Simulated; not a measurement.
# TlF (P4/nmm), a sublattice moved along a line

Level of theory: DFT LDA, scalar-relativistic, plane waves, PAW. Settings: plane waves to 420 eV, k-mesh 6×6×4 (Γ-centred), Gaussian smearing 0.05 eV. Spin–orbit coupling is left out, which matters for the heavy elements here. No spin polarisation. Energies are free energies at this smearing, counted from the undisturbed cell; pressure is positive in compression.

The undisturbed cell (as given, not relaxed at this level; it stands at -3.9 GPa, and it needn't be the usual structure):

```
Tl F
1.0
     3.78283    0.00000    0.00000
     0.00000    3.78283    0.00000
     0.00000    0.00000    6.12312
Tl F
2 2
Direct
  0.50000 0.00000 0.25390
  0.00000 0.50000 0.74610
  0.50000 0.00000 0.85740
  0.00000 0.50000 0.14260
```

Every F atom is moved by x along the Cartesian unit vector (0.707, 0.707, 0.000); the cell and all other atoms stay fixed.

| x (Å) | ΔE (meV/cell) | force along x on the moved atoms (eV/Å) | gap on the mesh (eV) |
| --- | --- | --- | --- |
| -0.3000 | 7.1 | 0.17 | 3.00 |
| -0.1500 | -1.5 | -0.01 | 3.00 |
| 0.0000 | 0.0 | 0.00 | 2.99 |
| 0.0375 | -0.2 | 0.01 | 2.99 |
| 0.0750 | -0.6 | 0.01 | 2.99 |
| 0.1125 | -1.1 | 0.01 | 2.99 |
| 0.1875 | -1.4 | -0.01 | 3.00 |
| 0.2250 | -0.4 | -0.05 | 3.00 |
| 0.2625 | 2.2 | -0.10 | 3.01 |

By symmetry 0.3000 repeats -0.3000, -0.2250 repeats 0.2250, 0.1500 repeats -0.1500, -0.0750 repeats 0.0750 in energy, with the opposite slope along the path.

Timing: 9 of the runs behind this (LDA single point; inputs of 4 atoms) needed 3.7 to 4.1 s of wall time each (median 4 s), on one thread of Arm Neoverse V2 (where recorded). Some hosts were shared, and the program was a development build.
